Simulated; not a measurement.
The following input was run with an electronic-structure code.

```yaml
crystal:
  lattice:
    - [6.4090785873, -1.9519272098, -0.0618589162]
    - [6.4090785873, 1.9519272098, -0.0618589162]
    - [-2.2154231582, 0.0, 5.7154926632]
  atoms:
    - { symbol: Ca, position: [0.1021909511, 0.1039826643, 0.8300405516] }
    - { symbol: Ca, position: [0.8960173357, 0.8978090489, 0.1699594484] }
    - { symbol: Mg, position: [0.3593774665, 0.3575857533, 0.6404007336] }
    - { symbol: Mg, position: [0.6424142467, 0.6406225335, 0.3595992664] }
basis:
  ecutwfc: 420
kpoints:
  mp_grid: { grid: [12, 12, 8] }
hamiltonian:
  xc: pbesol
scf:
  occupations: { method: gaussian, width: 0.1 }
output:
  forces: true
  stress: true
  eigenvalues: true
```

Launched with
```bash
dft run input.yaml --threads 1 --pin off --max-ram 1331MiB --backend cpu --events-out ev --progress --plain --runs-dir out
```

These are results of an electronic-structure code, DFT PBEsol, scalar-relativistic, plane waves, PAW, not measurements.

Abridged output:

```
Pseudopotentials: kind: paw
Pseudopotential: Ca, paw, valence charge 10, recommended cutoff 420 eV (normal)
Pseudopotential: Mg, paw, valence charge 10, recommended cutoff 420 eV (normal)
Functional definition: PBEsol
Crystal: 4 atoms, lattice volume = 142.467 Å³
Basis set: ecut = 420 eV, 2799 PW (Γ), exchange–correlation on 90×90×90 points (8 copies of the dense FFT grid, shifted against one another)
Bands: 24, of which v1, the nominal top of the filled ones, is band 20 counted from 1 (19 counted from 0)
Symmetry: 2 space group operations
Space group: C2 (ITA 5), of the structure as read, at distance tolerance 5.2e-5 Å
k-points: 320 of 1152 (time reversal used)
Initial density: superposition of atomic densities (neutral atoms: chi_scale 0, normalization atom), corrected by the library's trained network
Initial wavefunctions: pseudopotential atomic-orbital guess
Functional: x = pbesol(κ = 0.804, μ = 0.12345679), c = pbesol(β = 0.046)
SCF iter   1: F=—  HF=-7411.576491 eV  |F-HF|=—  |Δ(HF+E_count)|=         —  Δρ=1.76e-3  dr2=4.52e-3  ethr=1.77e-3  ⟨swp⟩=7.9  Hψ=42799  notcnv=0
SCF iter   2: F=—  HF=-7411.575123 eV  |F-HF|=—  |Δ(HF+E_count)|=   1.37e-3  Δρ=8.51e-4  dr2=1.18e-3  ethr=1.13e-5  ⟨swp⟩=2.9  Hψ=16962  notcnv=0
SCF iter   3: F=—  HF=-7411.574817 eV  |F-HF|=—  |Δ(HF+E_count)|=   3.06e-4  Δρ=2.38e-4  dr2=1.39e-4  ethr=2.96e-6  ⟨swp⟩=2.1  Hψ=13645  notcnv=0
SCF iter   4: F=—  HF=-7411.574801 eV  |F-HF|=—  |Δ(HF+E_count)|=   1.64e-5  Δρ=9.95e-5  dr2=2.01e-5  ethr=3.48e-7  ⟨swp⟩=2.0  Hψ=13113  notcnv=0
SCF iter   5: F=—  HF=-7411.574676 eV  |F-HF|=—  |Δ(HF+E_count)|=   1.24e-4  Δρ=3.54e-5  dr2=2.98e-6  ethr=5.03e-8  ⟨swp⟩=2.0  Hψ=13402  notcnv=0
SCF iter   6: F=—  HF=-7411.574675 eV  |F-HF|=—  |Δ(HF+E_count)|=   7.90e-7  Δρ=5.99e-6  dr2=1.30e-7  ethr=7.44e-9  ⟨swp⟩=2.2  Hψ=13847  notcnv=0
SCF iter   7: F=-7411.574675 eV  HF=-7411.574675 eV  |F-HF|=3.21e-9  |Δ(HF+E_count)|=   2.59e-8  Δρ=1.41e-6  dr2=4.65e-9  ethr=2.50e-10  ⟨swp⟩=6.1  Hψ=32784  notcnv=0
SCF 1 converged in 7 iterations: F = -7411.574675 eV  dr2 = 4.65e-9
SCF converged after 7 iterations
Free energy (F): -7411.574675 eV
Harris-Foulkes:  -7411.574675 eV  (|F-HF|=3.21e-9)
Internal energy: -7411.558310 eV  (E = F + TS)
E sigma→0 (E₀):  -7411.566493 eV
Entropy (-TS):   -0.016365 eV (-4.091 meV/atom)
Fermi energy:    4.400311 eV
--- Per-component energies (eV) ---
  E_band       = -1096.263044
  E_kinetic    = 697.165691
  E_local      = -5186.485762  (includes V_loc(G=0)·N_el)
  E_nonlocal   = 322.277455
  E_hartree    = 1831.307465
  E_xc         = -322.702779
  E_vxc        = -406.619788  (∫ρ·V_xc dr)
  E_paw        = -2236.830748  (= ΣΔE_a)
  E_vpaw       = -185.216707  (= ΣTr[D̂ρ^β])
  E_aug_tail   = -0.000015  (compensation charges beyond the density's cutoff)
  E_ewald      = -2516.644930
  E_core_change = 0.355313  (= ΣΔE_core)
  E_smearing   = -0.016365  (= −TS)
--- Forces (eV/Å), atoms counted from 1 ---
  atom   1  Ca     0.11740647    -0.00723315     0.01493511
  atom   2  Ca    -0.11740647    -0.00723315    -0.01493511
  atom   3  Mg    -0.15076601     0.00723308    -0.05357866
  atom   4  Mg     0.15076601     0.00723308     0.05357866
--- Stress (GPa, compression-positive) ---
       -2.644498       0.000000       0.390648
        0.000000      -2.874399       0.000000
        0.390648       0.000000      -3.224693
  P = ⅓ Tr σ = -2.9145 GPa (-29.145 kbar)
--- Band table (eV; the first three rows and the last of 320) ---
  k-point 0: bands = ["-71.3853", "-71.3847", "-38.3304", "-38.3276", "-38.3258", "-38.3250", "-38.3245", "-38.3237", "-37.4204", "-37.4134", "-18.5220", "-18.4935", "-18.4664", "-18.4537", "-18.4454", "-18.4439", "-0.5352", "2.7928", "3.6136", "4.1995", "4.2696", "4.7604", "4.7922", "6.3686"]
  k-point 1: bands = ["-71.3853", "-71.3847", "-38.3303", "-38.3276", "-38.3258", "-38.3250", "-38.3245", "-38.3237", "-37.4202", "-37.4136", "-18.5211", "-18.4936", "-18.4657", "-18.4552", "-18.4462", "-18.4430", "-0.4612", "2.5480", "3.6152", "3.7835", "4.3339", "5.0251", "5.1657", "6.3680"]
  k-point 2: bands = ["-71.3853", "-71.3847", "-38.3303", "-38.3276", "-38.3258", "-38.3250", "-38.3245", "-38.3237", "-37.4196", "-37.4143", "-18.5191", "-18.4933", "-18.4644", "-18.4592", "-18.4473", "-18.4419", "-0.2452", "1.9964", "3.3370", "3.6252", "4.5052", "5.5067", "5.5425", "6.3222"]
  k-point 319: bands = ["-71.3853", "-71.3847", "-38.3303", "-38.3276", "-38.3259", "-38.3249", "-38.3245", "-38.3237", "-37.4182", "-37.4156", "-18.5204", "-18.5012", "-18.4633", "-18.4518", "-18.4484", "-18.4408", "0.5047", "1.3617", "2.6030", "2.6427", "5.5291", "5.9669", "6.1688", "6.1955"]
```

The calculation finished and met its thresholds.

Run time: the PBEsol single point behind this (4 atoms in its input) took 94 s of wall time on one thread (processor not recorded). The program was a development build.
